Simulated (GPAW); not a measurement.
# Ti3AlC (Pm-3m) in GPAW: convergence with plane-wave cutoff (eV)

Aim: find how far plane-wave cutoff (eV) must go before the results for Ti3AlC settle, at LDA. This setting moves, with any that are tied to it; all else stays.

Everything below comes from runs of GPAW 26.7.0. Logs are shortened: lines on timing, memory, paths and dates and some standing lists are left out, and cuts for length are marked. The log counts tension as positive stress, the text compression.

## 1. The structure

Symmetry: Pm-3m, No. 221, cubic system. Conventional cell: a = 4.170 Å, b = 4.170 Å, c = 4.170 Å, α = 90.00°, β = 90.00°, γ = 90.00°. Ti (site symmetry 4/mmm) has 2 C at 2.08 Å as nearest neighbours. Al (site symmetry m-3m) is surrounded by 12 Ti at 2.95 Å. C (site symmetry m-3m) is surrounded by 6 Ti at 2.08 Å.

The cell comes from a database or a generator and needn't be the stable form of this composition.

## 2. With plane-wave cutoff (eV) 300

Input file run.py:

```python
from ase.dft.bandgap import bandgap
from ase.io import read, write
from ase.units import GPa
from gpaw import GPAW, PW

atoms = read('POSCAR')

calc = GPAW(mode=PW(300),
            xc='LDA',
            kpts={'size': (5, 5, 5), 'gamma': True},
            occupations={'name': 'fermi-dirac', 'width': 0.05},
            nbands=41,
            convergence={'density': 1e-05, 'energy': 1e-05},
            maxiter=100,
            txt='gpaw.txt')
atoms.calc = calc
energy = atoms.get_potential_energy()
forces = atoms.get_forces()
stress = atoms.get_stress()
calc.write('gs.gpw')
write('result.traj', atoms)
print(f'Energy: {energy:.6f} eV')
print('Forces (eV/A):')
print(forces.round(4))
print('Stress (GPa):', (stress / GPa).round(3))
print('Fermi level:', round(calc.get_fermi_level(), 4), 'eV')
print(f'Gap: {bandgap(calc)[0]:.4f} eV, direct: {bandgap(calc, direct=True)[0]:.4f} eV')
```

Input file POSCAR:

```
Ti3AlC
1.0
    4.1699373300      0.0000000000      0.0000000000
    0.0000000000      4.1699373300      0.0000000000
    0.0000000000      0.0000000000      4.1699373300
Ti Al C
3 1 1
Direct
    0.0000000000      0.5000000000      0.5000000000
    0.5000000000      0.0000000000      0.5000000000
    0.5000000000      0.5000000000      0.0000000000
    0.0000000000      0.0000000000      0.0000000000
    0.5000000000      0.5000000000      0.5000000000
```

Potentials or basis: the program's PAW data sets (release 1.2.1) made for this functional, pw.

Run with:

```console
$ OMP_NUM_THREADS=1 python run.py
```

gpaw.txt:

```text
__  _  _
 | _ |_)|_||  |
 |__||  | ||/\| - 26.7.0

Input parameters:
  mode=PW(ecut=300.0),
  convergence={'density': 1e-05, 'energy': 1e-05},
  kpts=MonkhorstPack(size=(5, 5, 5), gamma=True),
  maxiter=100,
  nbands=41,
  occupations=Occupations(name='fermi-dirac', width=0.05),
  xc=XC(name='LDA')

Diagonalizing LCAO Hamiltonian
Converting LCAO to pw mode
    .---------.
   /|         |
  / |         |
 *  |         |
 | Ti  C      |
 |  .---------.
 | /  Tii    /
 |/         /
 Al--------*

Atoms  # Å, Bohr magnetons
|   | symbol |        x |        y |        z |    initial magnetic moments |
|---|--------|----------|----------|----------|-----------------------------|
| 0 |     Ti | 0.000000 | 2.084969 | 2.084969 | ( 0.0000,  0.0000,  0.0000) |
| 1 |     Ti | 2.084969 | 0.000000 | 2.084969 | ( 0.0000,  0.0000,  0.0000) |
| 2 |     Ti | 2.084969 | 2.084969 | 0.000000 | ( 0.0000,  0.0000,  0.0000) |
| 3 |     Al | 0.000000 | 0.000000 | 0.000000 | ( 0.0000,  0.0000,  0.0000) |
| 4 |      C | 2.084969 | 2.084969 | 2.084969 | ( 0.0000,  0.0000,  0.0000) |

Unit cell  # Å
| periodic |        x |        y |        z |  lengths |    angles |
|----------|----------|----------|----------|----------|-----------|
|      yes | 4.169937 | 0.000000 | 0.000000 | 4.169937 | 90.000000 |
|      yes | 0.000000 | 4.169937 | 0.000000 | 4.169937 | 90.000000 |
|      yes | 0.000000 | 0.000000 | 4.169937 | 4.169937 | 90.000000 |

Number of symmetries: 48
Symmetry operations  # r_c * U_cc + t_c -> r_c
|    | kind |            matrix            |
|----|------|------------------------------|
|  0 |  E   |  1, 0, 0,  0, 1, 0,  0, 0, 1 |
|  1 |  σ   |  1, 0, 0,  0, 1, 0,  0, 0,-1 |
|  2 |  σ   |  1, 0, 0,  0, 0, 1,  0, 1, 0 |
|  3 |  C4  |  1, 0, 0,  0, 0, 1,  0,-1, 0 |
|  4 |  C4  |  1, 0, 0,  0, 0,-1,  0, 1, 0 |
|  5 |  σ   |  1, 0, 0,  0, 0,-1,  0,-1, 0 |
|  6 |  σ   |  1, 0, 0,  0,-1, 0,  0, 0, 1 |
|  7 |  C2  |  1, 0, 0,  0,-1, 0,  0, 0,-1 |
|  8 |  σ   |  0, 1, 0,  1, 0, 0,  0, 0, 1 |
|  9 |  C2  |  0, 1, 0,  1, 0, 0,  0, 0,-1 |
| 10 |  C3  |  0, 1, 0,  0, 0, 1,  1, 0, 0 |
| 11 |  S6  |  0, 1, 0,  0, 0, 1, -1, 0, 0 |
| 12 |  S6  |  0, 1, 0,  0, 0,-1,  1, 0, 0 |
| 13 |  C3  |  0, 1, 0,  0, 0,-1, -1, 0, 0 |
| 14 |  C4  |  0, 1, 0, -1, 0, 0,  0, 0, 1 |
| 15 |  S4  |  0, 1, 0, -1, 0, 0,  0, 0,-1 |
| 16 |  C3  |  0, 0, 1,  1, 0, 0,  0, 1, 0 |
| 17 |  S6  |  0, 0, 1,  1, 0, 0,  0,-1, 0 |
| 18 |  σ   |  0, 0, 1,  0, 1, 0,  1, 0, 0 |
| 19 |  C4  |  0, 0, 1,  0, 1, 0, -1, 0, 0 |
| 20 |  C2  |  0, 0, 1,  0,-1, 0,  1, 0, 0 |
| 21 |  S4  |  0, 0, 1,  0,-1, 0, -1, 0, 0 |
| 22 |  S6  |  0, 0, 1, -1, 0, 0,  0, 1, 0 |
| 23 |  C3  |  0, 0, 1, -1, 0, 0,  0,-1, 0 |
| 24 |  S6  |  0, 0,-1,  1, 0, 0,  0, 1, 0 |
| 25 |  C3  |  0, 0,-1,  1, 0, 0,  0,-1, 0 |
| 26 |  C4  |  0, 0,-1,  0, 1, 0,  1, 0, 0 |
| 27 |  σ   |  0, 0,-1,  0, 1, 0, -1, 0, 0 |
| 28 |  S4  |  0, 0,-1,  0,-1, 0,  1, 0, 0 |
| 29 |  C2  |  0, 0,-1,  0,-1, 0, -1, 0, 0 |
| 30 |  C3  |  0, 0,-1, -1, 0, 0,  0, 1, 0 |
| 31 |  S6  |  0, 0,-1, -1, 0, 0,  0,-1, 0 |
| 32 |  C4  |  0,-1, 0,  1, 0, 0,  0, 0, 1 |
| 33 |  S4  |  0,-1, 0,  1, 0, 0,  0, 0,-1 |
| 34 |  S6  |  0,-1, 0,  0, 0, 1,  1, 0, 0 |
| 35 |  C3  |  0,-1, 0,  0, 0, 1, -1, 0, 0 |
| 36 |  C3  |  0,-1, 0,  0, 0,-1,  1, 0, 0 |
| 37 |  S6  |  0,-1, 0,  0, 0,-1, -1, 0, 0 |
| 38 |  σ   |  0,-1, 0, -1, 0, 0,  0, 0, 1 |
| 39 |  C2  |  0,-1, 0, -1, 0, 0,  0, 0,-1 |
| 40 |  σ   | -1, 0, 0,  0, 1, 0,  0, 0, 1 |
| 41 |  C2  | -1, 0, 0,  0, 1, 0,  0, 0,-1 |
| 42 |  C2  | -1, 0, 0,  0, 0, 1,  0, 1, 0 |
| 43 |  S4  | -1, 0, 0,  0, 0, 1,  0,-1, 0 |
| 44 |  S4  | -1, 0, 0,  0, 0,-1,  0, 1, 0 |
| 45 |  C2  | -1, 0, 0,  0, 0,-1,  0,-1, 0 |
| 46 |  C2  | -1, 0, 0,  0,-1, 0,  0, 0, 1 |
| 47 |  i   | -1, 0, 0,  0,-1, 0,  0, 0,-1 |

BZ-sampling:
  Number of BZ points: 125
  Number of IBZ points: 10

  Monkhorst-Pack size: [5, 5, 5]
  Monkhorst-Pack shift: [0, 0, 0]

K-points  # in reciprocal-cell coordinates
|   |                                coordinates |     weight |
|---|--------------------------------------------|------------|
| 0 | (  0.00000000,   0.00000000,   0.00000000) | 0.00800000 |
| 1 | (  0.20000000,   0.00000000,   0.00000000) | 0.04800000 |
| 2 | (  0.20000000,   0.20000000,   0.00000000) | 0.09600000 |
| 3 | (  0.20000000,   0.20000000,   0.20000000) | 0.06400000 |
| 4 | (  0.40000000,   0.00000000,   0.00000000) | 0.04800000 |
| 5 | (  0.40000000,   0.20000000,   0.00000000) | 0.19200000 |
| 6 | (  0.40000000,   0.20000000,   0.20000000) | 0.19200000 |
| 7 | (  0.40000000,   0.40000000,   0.00000000) | 0.09600000 |
| 8 | (  0.40000000,   0.40000000,   0.20000000) | 0.19200000 |
| 9 | (  0.40000000,   0.40000000,   0.40000000) | 0.06400000 |

Plane wave coefficients: 877
Cutoff: 300.0 eV

Spin-components: 1 (collinear spins)
Bands:           41
Projectors:      28
Spin-degeneracy: 2
Datatype:        complex128

Parallelization:
  kpt:    1
  domain: 1
  band:   1

Density:
  Valence electrons: 43.0
  Components: 1
  Grid points: [18 18 18]
  Charge: 0.0  # |e|

Potential:
  Grid points: [18 18 18]

species:
  Ti:
    name:    Titanium
    Z:       22.0
    valence: 12
    core:    10
    charge:  0.0  # [|e|]
    compensation charges:
      type: gauss
      rc: 0.38  # [Å]
      lmax: 2
    cutoffs:
      filter: 2.23  # [Å]
      core: 1.02  # [Å]
    projectors
    | kind |    occ | energy [eV] | rcut [Å] |
    |------|--------|-------------|----------|
    |   3s |  2.000 |     -62.257 |    1.270 |
    |   4s |  2.000 |      -4.593 |    1.270 |
    |   3p |  6.000 |     -38.791 |    1.058 |
    |   4p |  0.000 |      -1.536 |    1.058 |
    |   3d |  2.000 |      -4.463 |    1.058 |
    |    d |        |      22.748 |    1.058 |

    Using partial waves for Ti as LCAO basis

  Al:
    name:    Aluminium
    Z:       13.0
    valence: 3
    core:    10
    charge:  0.0  # [|e|]
    compensation charges:
      type: gauss
      rc: 0.34  # [Å]
      lmax: 2
    cutoffs:
      filter: 1.91  # [Å]
      core: 2.36  # [Å]
    projectors
    | kind |    occ | energy [eV] | rcut [Å] |
    |------|--------|-------------|----------|
    |   3s |  2.000 |      -7.830 |    1.085 |
    |   3p |  1.000 |      -2.783 |    1.085 |
    |    s |        |      19.382 |    1.085 |
    |    p |        |      24.428 |    1.085 |
    |    d |        |       0.000 |    1.085 |

    Using partial waves for Al as LCAO basis

  C:
    name:    Carbon
    Z:       6.0
    valence: 4
    core:    2
    charge:  0.0  # [|e|]
    compensation charges:
      type: gauss
      rc: 0.20  # [Å]
      lmax: 2
    cutoffs:
      filter: 1.14  # [Å]
      core: 1.14  # [Å]
    projectors
    | kind |    occ | energy [eV] | rcut [Å] |
    |------|--------|-------------|----------|
    |   2s |  2.000 |     -13.639 |    0.635 |
    |   2p |  2.000 |      -5.414 |    0.635 |
    |    s |        |      13.573 |    0.635 |
    |    p |        |      21.797 |    0.635 |
    |    d |        |       0.000 |    0.635 |

    Using partial waves for C as LCAO basis

Reference energy: -77119.071023  # eV

eigensolver:
  PPCG
  Converge bands: occupied
  niter=2

density mixing:
  MSR1-Mixer
  Pratt-step length: 0.05
  Maximum mixing coefficient: 0.75
  Old densities: 10
  SVD Regularization: 0.005
  Good broyden scale: 1.0
  Trust region scale: 1.0
  Backstep threshold: 4.0
  History deletion threshold: 6.0
  Fourier metric: weight=20.0, sigma=0.015

occupation numbers:
  Fermi-Dirac:
    width: 0.0500  # eV

poisson solver:
  ecut: 2400.0  # eV

xc functional:
  name: None

convergence criteria:
- Maximum integral of absolute [dens]ity change: 1e-05 electrons / valence electron
- Maximum [total energy] change in last 3 cyles: 1e-05 eV / valence electron
- Maximum integral of absolute [eigenst]ate change: 4e-08 eV^2 / valence electron
maximum number of iterations: 100

SCF iterations
|iter     | |      energy | eigst |  dens |
|---------|-|-------------|-------|-------|
|iter:   1| |  -42.195657 | -0.06 |       |
|iter:   2| |  -41.030599 | -2.04 | -1.06 |
|iter:   3| |  -38.486588 | -0.87 | -1.11 |
|iter:   4| |  -38.390176 | -2.34 | -1.68 |
|iter:   5| |  -38.386619 | -3.16 | -1.94 |
|iter:   6| |  -38.387203 | -3.86 | -2.27 |
|iter:   7| |  -38.387175 | -4.49 | -2.96 |
|iter:   8| |  -38.387111c| -5.58 | -3.36 |
|iter:   9| |  -38.387113c| -7.52c| -4.26 |
|iter:  10| |  -38.387113c| -8.14c| -4.97 |
|iter:  11| |  -38.387113c| -8.84c| -5.71c|

Converged in 11 steps
Energy contributions relative to reference atoms: (reference = -77119.071023)

Energy contributions:
  Kinetic:           2.981298
  Coulomb:          -5.408463
  Zero:              2.533101
  External:          0.000000
  Xc:              -38.478707
  Entropy:          -0.028684
  Spinorbit:         0.000000
  ----------------------------
  Free energy:     -38.401455
  Extrapolated:    -38.387113

dipole moment: (-20.569362, -20.569362, -20.569362)  # |e|*Ang

Fermi level: 8.383
Eigenvalues  # (at kpt = [0.000, 0.000, 0.000])
| band index |      eig [eV] | occ [0-2] |
|------------|---------------|-----------|
|          0 |       -48.001 |     2.000 |
|        ... |               |           |
|         14 |         6.499 |     2.000 |
|         15 |         6.499 |     2.000 |
|         16 |         6.499 |     2.000 |
|         17 |         6.563 |     2.000 |
|         18 |         6.563 |     2.000 |
|         19 |         6.830 |     2.000 |
[... 8 lines left out ...]
|         28 |        10.787 |     0.000 |
|         29 |        10.787 |     0.000 |
|        ... |               |           |
|         40 |        21.437 |     0.000 |

No gap
No difference between direct/indirect transitions

Forces  # eV/Ang
|        x |        y |        z |
|----------|----------|----------|
|  0.00000 |  0.00000 |  0.00000 |  # Ti   0
|  0.00000 |  0.00000 |  0.00000 |  # Ti   1
|  0.00000 |  0.00000 |  0.00000 |  # Ti   2
|  0.00000 |  0.00000 |  0.00000 |  # Al   3
| -0.00000 | -0.00000 | -0.00000 |  # C    4

Stress tensor  # eV/Ang^3
|         x |         y |        z |
|-----------|-----------|----------|
|  0.096484 | -0.000000 | 0.000000 |
| -0.000000 |  0.096484 | 0.000000 |
|  0.000000 |  0.000000 | 0.096484 |

# Writing to gs.gpw (mode='')
```

Wall time 8.5 s (1 thread of Arm Neoverse V2, shared host); peak memory 0.15 GiB.

Results:

```
Free energy            : -38.4015 eV
Pressure               : -15.5 GPa
Band gap on the k mesh : none (metal or under the smearing width)
```

## 3. With plane-wave cutoff (eV) 350

Changes to run.py since step 2:

```diff
@@ -7,3 +7,3 @@
 
-calc = GPAW(mode=PW(300),
+calc = GPAW(mode=PW(350),
             xc='LDA',
```

POSCAR is that of step 2.

Potentials or basis: the program's PAW data sets (release 1.2.1) made for this functional, pw.

Run with:

```console
$ OMP_NUM_THREADS=1 python run.py
```

Run time: 9.2 s. Hardware: 1 thread of Arm Neoverse V2, shared host; peak memory 0.15 GiB.

What came out:

```
Free energy            : -39.1860 eV
Pressure               : -12.6 GPa
Band gap on the k mesh : none (metal or under the smearing width)
```

## 4. With plane-wave cutoff (eV) 400

Changes to run.py since step 3:

```diff
@@ -7,3 +7,3 @@
 
-calc = GPAW(mode=PW(350),
+calc = GPAW(mode=PW(400),
             xc='LDA',
```

POSCAR is that of step 3.

Run with:

```console
$ OMP_NUM_THREADS=1 python run.py
```

Run time: 9.6 s. Hardware: 1 thread of Arm Neoverse V2, shared host; peak memory 0.16 GiB.

What came out:

```
Free energy            : -39.5799 eV
Pressure               : -9.4 GPa
Band gap on the k mesh : none (metal or under the smearing width)
```

## 5. With plane-wave cutoff (eV) 500

Changes to run.py since step 4:

```diff
@@ -7,3 +7,3 @@
 
-calc = GPAW(mode=PW(400),
+calc = GPAW(mode=PW(500),
             xc='LDA',
```

POSCAR is that of step 4.

Run with:

```console
$ OMP_NUM_THREADS=1 python run.py
```

Wall time 16 s (1 thread of Arm Neoverse V2, shared host); peak memory 0.18 GiB.

Results:

| Quantity | Value |
| --- | --- |
| Free energy | -39.7789 eV |
| Pressure | -7.1 GPa |
| Band gap on the k mesh | none (metal or under the smearing width) |

## 6. With plane-wave cutoff (eV) 600

Changes to run.py since step 5:

```diff
@@ -7,3 +7,3 @@
 
-calc = GPAW(mode=PW(500),
+calc = GPAW(mode=PW(600),
             xc='LDA',
```

POSCAR is that of step 5.

Potentials or basis: the program's PAW data sets (release 1.2.1) made for this functional, pw.

Run with:

```console
$ OMP_NUM_THREADS=1 python run.py
```

It took 18 s on 1 thread of Arm Neoverse V2, shared host; peak memory 0.18 GiB.

The run converged. Its results:

```
Free energy            : -39.8448 eV
Pressure               : -7.3 GPa
Band gap on the k mesh : none (metal or under the smearing width)
```

## 7. With plane-wave cutoff (eV) 700

Changes to run.py since step 6:

```diff
@@ -7,3 +7,3 @@
 
-calc = GPAW(mode=PW(600),
+calc = GPAW(mode=PW(700),
             xc='LDA',
```

POSCAR is that of step 6.

Run with:

```console
$ OMP_NUM_THREADS=1 python run.py
```

Wall time 23 s (1 thread of Arm Neoverse V2, shared host); peak memory 0.21 GiB.

It converged, with:

| Item | Value |
| --- | --- |
| Free energy | -39.9137 eV |
| Pressure | -7.2 GPa |
| Band gap on the k mesh | none (metal or under the smearing width) |

## 8. With plane-wave cutoff (eV) 800

Changes to run.py since step 7:

```diff
@@ -7,3 +7,3 @@
 
-calc = GPAW(mode=PW(700),
+calc = GPAW(mode=PW(800),
             xc='LDA',
```

POSCAR is that of step 7.

Run with:

```console
$ OMP_NUM_THREADS=1 python run.py
```

Wall time 27 s (1 thread of Arm Neoverse V2, shared host); peak memory 0.22 GiB.

The run converged. Its results:

```yaml
Free_energy: -39.9568 eV
Pressure: -7.0 GPa
Band_gap_on_the_k_mesh: none (metal or under the smearing width)
```

## 9. With plane-wave cutoff (eV) 1000

Changes to run.py since step 8:

```diff
@@ -7,3 +7,3 @@
 
-calc = GPAW(mode=PW(800),
+calc = GPAW(mode=PW(1000),
             xc='LDA',
```

POSCAR is that of step 8.

Potentials or basis: the program's PAW data sets (release 1.2.1) made for this functional, pw.

Run with:

```console
$ OMP_NUM_THREADS=1 python run.py
```

Wall time 31 s (1 thread of Arm Neoverse V2, shared host); peak memory 0.27 GiB.

Results (log left out):

* Free energy: -39.9850 eV
* Pressure: -6.7 GPa
* Band gap on the k mesh: none (metal or under the smearing width)

## 10. With plane-wave cutoff (eV) 1200

Changes to run.py since step 9:

```diff
@@ -7,3 +7,3 @@
 
-calc = GPAW(mode=PW(1000),
+calc = GPAW(mode=PW(1200),
             xc='LDA',
```

POSCAR is that of step 9.

Run with:

```console
$ OMP_NUM_THREADS=1 python run.py
```

Wall time 50 s (1 thread of Arm Neoverse V2, shared host); peak memory 0.31 GiB.

Results (log left out):

```
Free energy            : -39.9902 eV
Pressure               : -6.7 GPa
Band gap on the k mesh : none (metal or under the smearing width)
```

## 11. The series at a glance

```
plane-wave cutoff (eV)  energy less the tightest run, at zero smearing (meV/atom)  pressure (GPa)  SCF cycles  CPU time (s)  peak memory (GiB)
                   300                                                     317.71          -15.46          11           8.5               0.15
                   350                                                     160.81          -12.58          11           9.2               0.15
                   400                                                      82.05           -9.35          11           9.6               0.16
                   500                                                      42.26           -7.05          11            16               0.18
                   600                                                      29.07           -7.30          11            18               0.18
                   700                                                      15.30           -7.23          11            23               0.21
                   800                                                       6.67           -6.98          11            27               0.22
                  1000                                                       1.02           -6.72          11            31               0.27
                  1200                                                       0.00           -6.65          11            50               0.31
```

Against the tightest run, the pressure stays within 0.1 GPa from 1000 on. Not settled before the last step: the energy (to 1 meV/atom). The tightest run that finished is the yardstick and may itself not be fully converged.
